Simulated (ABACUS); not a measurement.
Crystal: HgS.

```
Hg S
1.0
     0.00000    2.79076    2.79076
     2.79076    0.00000    2.79076
     2.79076    2.79076    0.00000
Hg S
1 1
Direct
  0.00000 0.00000 0.00000
  0.50000 0.50000 0.50000
```

Measurements of this composition are mostly on another form, of space group No. 152.

Base run:

| Quantity | Value |
| --- | --- |
| Program | ABACUS 3.10.1 |
| Functional | AM05 |
| Potentials or basis | SSSP 1.3 efficiency PBE |
| Cutoff | 748 eV |
| Density cutoff | 5987 eV |
| Basis | plane waves |
| k mesh | 6 × 6 × 6 |
| Occupations | fermi-dirac, width 0.05 eV |
| Spin | no spin polarisation |

Its results: band gap on the k mesh none (metal or under the smearing width); pressure -4.4 GPa.

Question: The run is repeated on the same cell with these changes: functional from AM05 to LDA; potentials or basis from SSSP 1.3 efficiency PBE to GBRV ultrasoft 1.5 LDA; cutoff from 748 eV to 544 eV; density cutoff from 5987 eV to 4354 eV; valence electrons from 26 to 18. What comes out?

Answer: Band gap on the k mesh none (metal or under the smearing width); pressure -6.9 GPa.

Caveats: the potentials were made for another functional, which shifts forces and pressure (some runs).

Wall times with 2 atoms in the input: AM05 band structure, 20 s on 4 MPI ranks of Intel Xeon Platinum 8488C (Sapphire Rapids); LDA band structure, 27 s on 4 MPI ranks of Intel Xeon Platinum 8259CL (Skylake/Cascade Lake). Each time covers all that its run computed. The hosts were shared with other jobs, which can slow a run.
